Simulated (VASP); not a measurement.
Set up this calculation in VASP 6.6.1, as the native input.

* Task: relaxation of cell and atoms
* Functional: PBEsol
* Potentials or basis: VASP PAW PBE potentials, release 64 (Si, N, O)
* Cutoff: 600 eV
* k mesh: 7 × 7 × 6
* Occupations: gaussian, width 0.02 eV
* Spin: no spin polarisation
* Further INCAR settings: ALGO = Normal; EDIFF = 1e-06; IBRION = 2; EDIFFG = -0.005; NSW = 80; ISIF = 3

The structure of Si2N2O lies in POSCAR:

```
Si2N2O                                  
1.0
    4.4637123707     -2.7610616974      0.0000000000
    4.4637123707      2.7610616974      0.0000000000
    0.0000000000      0.0000000000      4.8667355940
  Si              N               O             
     4     4     2
Direct
     0.0262169911775094    0.3274119183685074    0.2709996947200288
     0.9737830088224906    0.6725880816314925    0.7709996947200289
     0.3274119183685074    0.0262169911775094    0.7709996947200289
     0.6725880816314925    0.9737830088224906    0.2709996947200288
     0.0946662943725582    0.3425719771990156    0.6160139230931271
     0.9053337056274419    0.6574280228009843    0.1160139230931271
     0.3425719771990156    0.0946662943725582    0.1160139230931271
     0.6574280228009843    0.9053337056274419    0.6160139230931271
     0.7894066477914858    0.2105933522085141    0.2186937743736918
     0.2105933522085141    0.7894066477914858    0.7186937743736920
```

The cell comes from a database or a generator and needn't be the stable form of this composition.

These files were run (other wordings do the same):

INCAR

```
SYSTEM = Si2N2O
PREC     = Accurate       ! precision mode
ENCUT    = 600            ! plane-wave cutoff, eV
EDIFF    = 1E-6           ! SCF threshold, eV
ISMEAR   = 0              ! smearing method
SIGMA    = 0.02           ! smearing width, eV
LREAL    = .False.        ! projectors in reciprocal space
LASPH    = .True.         ! aspherical terms in the spheres
NELM     = 120            ! most SCF steps
ALGO     = Normal         ! electronic algorithm
ISIF     = 3              ! what is computed and relaxed
LWAVE    = .False.        ! write WAVECAR
LCHARG   = .False.        ! write CHGCAR
GGA      = PS             ! functional
IBRION   = 2              ! ionic algorithm
NSW      = 80             ! ionic steps
EDIFFG   = -0.005         ! ionic threshold
KPAR     = 4
```

KPOINTS

```
Automatic mesh
0
Gamma
  7 7 6
  0 0 0
```

Potentials or basis: VASP PAW PBE potentials, release 64 (Si, N, O).

The run is started by

```sh
$ cat potpaw_PBE.64/Si/POTCAR potpaw_PBE.64/N/POTCAR potpaw_PBE.64/O/POTCAR > POTCAR
$ mpirun -np 4 vasp_std > vasp.out
```

It gave:

| Property | Result |
| --- | --- |
| Relaxed volume | 11.99 Å³/atom |
| Relaxed cell | a = 5.249 Å, b = 5.249 Å, c = 4.867 Å, α = 90.00°, β = 90.00°, γ = 63.45° |
| Space group after relaxing (to 0.05 Å) | Cmc2_1 (No. 36) |
| Energy gained by relaxing | 0.0 meV/atom |
| Ionic steps | 8 |
| Pressure after relaxing | 0.0 GPa |
| Largest force after relaxing | 0.004 eV/Å |
| Band gap on the k mesh | 4.94 eV, direct |

Caveat: the PAW data sets were made with another functional, which shifts forces and pressure a little; an odd mesh through Γ misses points on the zone boundary, where band edges often lie.

Wall time 3.6 min on 4 MPI ranks on Intel(R) Xeon(R) Platinum 8488C (Sapphire Rapids) (shared host), peak memory 0.4 GiB a rank.
